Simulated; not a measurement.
Tl3VSe4 (I-43m) from a database structure at its r2SCAN+rVV10 geometry, run in a PAW code at 3 levels of theory. No magnetic order and no zero-point or thermal motion.

The PBE+SOC input:
```yaml
crystal:
  lattice:
    - [-3.8646128582, 3.8646128582, 3.8646128582]
    - [3.8646128582, -3.8646128582, 3.8646128582]
    - [3.8646128582, 3.8646128582, -3.8646128582]
  atoms:
    - { symbol: V, position: [0.0, 0.0, 0.0] }
    - { symbol: Tl, position: [0.5, 0.5, 0.0] }
    - { symbol: Tl, position: [0.5, 0.0, 0.5] }
    - { symbol: Tl, position: [0.0, 0.5, 0.5] }
    - { symbol: Se, position: [0.6593294393, 0.6593294393, 0.6593294393] }
    - { symbol: Se, position: [0.3406705607, 0.0, 0.0] }
    - { symbol: Se, position: [0.0, 0.3406705607, 0.0] }
    - { symbol: Se, position: [0.0, 0.0, 0.3406705607] }
kpoints:
  mp_grid: { grid: [6, 6, 6] }
  band_path:
    path:
      - [0.0, 0.0, 0.0]
      - [0.5, -0.5, 0.5]
      - [0.0, 0.0, 0.5]
      - [0.25, 0.25, 0.25]
    npoints: 1
hamiltonian:
  xc: pbe
scf:
  occupations: { method: fixed }
  n_extra_bands: 12
magnetization:
  noncollinear: true
  spin_orbit: true
output:
  forces: true
  stress: true
  eigenvalues: true
```

Main results, then, where recorded, the levels near the gap in eV from the Fermi energy (columns number the bands from 0), one row a point of the path (Γ, H, N, P):
```
Crystal: 8 atoms, lattice volume = 230.876 Å³
Symmetry: 24 space group operations + 24 with time reversal
Magnetic group: BNS 217.79 (UNI 1581)
```
```
Basis set: ecut = 420 eV, 4537 PW (Γ)
k-points: 16 of 216 (time reversal used)
SCF converged after 13 iterations
Free energy (F): -59233.404324 eV
Fermi energy:    6.676188 eV
--- Forces (eV/Å), atoms counted from 1 ---
  atom   1  V       0.00000      0.00000      0.00000
  atom   2  Tl      0.00000      0.00000      0.00000
  atom   3  Tl      0.00000      0.00000      0.00000
  atom   4  Tl      0.00000      0.00000      0.00000
  atom   5  Se    -0.09719    -0.09719    -0.09719
  atom   6  Se    -0.09719      0.09719      0.09719
  atom   7  Se      0.09719    -0.09719      0.09719
  atom   8  Se      0.09719      0.09719    -0.09719
--- Stress (GPa, compression-positive) ---
        1.762422       0.000000       0.000000
        0.000000       1.762422       0.000000
        0.000000       0.000000       1.762422
  P = ⅓ Tr σ = 1.7624 GPa (17.624 kbar)
```
```tsv
band_108	band_109	band_110	band_111	band_112	band_113	band_114	band_115	band_116	band_117	band_118	band_119	band_120	band_121
-1.445	-1.445	-1.445	-1.445	-0.653	-0.653	-0.653	-0.653	2.151	2.151	2.260	2.260	2.260	2.260
-0.356	-0.356	-0.185	-0.185	0.000	0.000	0.000	0.000	1.600	1.600	2.012	2.012	2.012	2.012
-0.613	-0.613	-0.538	-0.538	-0.396	-0.396	-0.029	-0.029	1.521	1.521	1.708	1.708	1.886	1.886
-0.697	-0.697	-0.564	-0.564	-0.536	-0.536	-0.536	-0.536	1.629	1.629	1.629	1.629	2.531	2.531
```

PBE+SOC gives an indirect gap of 1.52 eV, from H to N; the least direct gap is 1.55 eV at N.

**Question.** In the first input these blocks are replaced (the band path and keys that only write files left aside):
```yaml
hamiltonian:
  xc: r2scan
scf:
  occupations: { method: fixed }
  n_extra_bands: 6
```
(magnetization left out)
What comes out?

**Answer.**
```
Basis set: ecut = 500 eV, 5895 PW (Γ)
k-points: 16 of 216 (time reversal used)
SCF converged after 9 iterations
Free energy (F): -59210.570855 eV
Fermi energy:    6.400403 eV
--- Forces (eV/Å), atoms counted from 1 ---
  atom   1  V       0.00000      0.00000      0.00000
  atom   2  Tl      0.00000      0.00000      0.00000
  atom   3  Tl      0.00000      0.00000      0.00000
  atom   4  Tl      0.00000      0.00000      0.00000
  atom   5  Se      0.01708      0.01708      0.01708
  atom   6  Se      0.01708    -0.01708    -0.01708
  atom   7  Se    -0.01708      0.01708    -0.01708
  atom   8  Se    -0.01708    -0.01708      0.01708
--- Stress (GPa, compression-positive) ---
        0.930722       0.000000       0.000000
        0.000000       0.930722       0.000000
        0.000000       0.000000       0.930722
  P = ⅓ Tr σ = 0.9307 GPa (9.307 kbar)
```
```tsv
band_54	band_55	band_56	band_57	band_58	band_59	band_60
-1.583	-1.583	-0.603	-0.603	2.470	2.470	2.568
-0.268	-0.050	-0.050	-0.050	2.294	2.294	2.294
-0.580	-0.506	-0.400	0.000	1.766	2.051	2.132
-0.736	-0.501	-0.501	-0.501	1.866	1.866	2.781
```
The r2SCAN gap is direct at N: 1.77 eV. The mean pressure is +0.93 GPa (compression positive), so r2SCAN would enlarge the cell's volume.

**Question.** Another run on the same cell gave
```
Basis set: ecut = 420 eV, 4537 PW (Γ)
k-points: 8 of 64 (time reversal used)
hybrid outer 1: dexx = +4.232e-2 eV, tail = 2.33e-4 eV
hybrid outer 2: dexx = +3.458e-6 eV, tail = 7.92e-8 eV, Δε = 3.03e-3 eV, ΔF = 8.04e-3 eV/Å
hybrid outer 3: dexx = +5.608e-9 eV, tail = 1.27e-8 eV, Δε = 2.43e-4 eV, ΔF = 4.99e-5 eV/Å
hybrid SCF converged: 3 outer / 22 inner (+5 warm-up)
Free energy (F): -59140.559603 eV
Fermi energy:    6.213809 eV
--- Forces (eV/Å), atoms counted from 1 ---
  atom   1  V       0.00000      0.00000      0.00000
  atom   2  Tl      0.00000      0.00000      0.00000
  atom   3  Tl      0.00000      0.00000      0.00000
  atom   4  Tl      0.00000      0.00000      0.00000
  atom   5  Se      0.18882      0.18882      0.18882
  atom   6  Se      0.18882    -0.18882    -0.18882
  atom   7  Se    -0.18882      0.18882    -0.18882
  atom   8  Se    -0.18882    -0.18882      0.18882
--- Stress (GPa, compression-positive) ---
        0.737304       0.000000       0.000000
        0.000000       0.737304       0.000000
        0.000000       0.000000       0.737304
  P = ⅓ Tr σ = 0.7373 GPa (7.373 kbar)
```
```tsv
band_54	band_55	band_56	band_57	band_58	band_59	band_60
-1.847	-1.847	-0.649	-0.649	3.020	3.020	3.020
-0.250	-0.065	-0.065	-0.065	2.626	2.626	2.626
-0.653	-0.515	-0.475	0.000	2.303	2.475	2.591
-0.820	-0.551	-0.551	-0.551	2.444	2.444	3.272
```
Which level of theory gave it?

**Answer.** It is HSE06, judged by the exchange loop and the size of the gap (a near hybrid could fit too), on 4×4×4; the blocks that differ from the first input, but for the band path:
```yaml
kpoints:
  mp_grid: { grid: [4, 4, 4] }
hamiltonian:
  xc: hse06
scf:
  occupations: { method: fixed }
  n_extra_bands: 6
```
(magnetization left out)
HSE06 gives a direct gap of 2.30 eV at N. The mean pressure at these positions is +0.7 GPa, compression counted positive. The stress of a hybrid is loosely converged here.

The hybrids run on coarser meshes, which limits their stresses and small splittings of levels.

Totals of different functionals, or with and without spin-orbit coupling, can't be compared.

Only the levels marked +SOC include spin-orbit coupling.

Cost: 6 timed runs behind this (inputs of 8 atoms) took 16 s to 3.3 min of wall time each (median 27 s), on 4 threads of Arm Neoverse V1. For example: PBE band structure, 17 s; r2SCAN single point, 17 s; r2SCAN+rVV10 relaxation, 36 s; HSE06 single point, 3.3 min. Launch command: `dft run input.yaml --threads 4 --pin off --max-ram 5529MiB --backend cpu --events-out ev --progress --plain --runs-dir out`. This isn't a like-for-like benchmark. The hosts were shared with other jobs. The program was a development build.
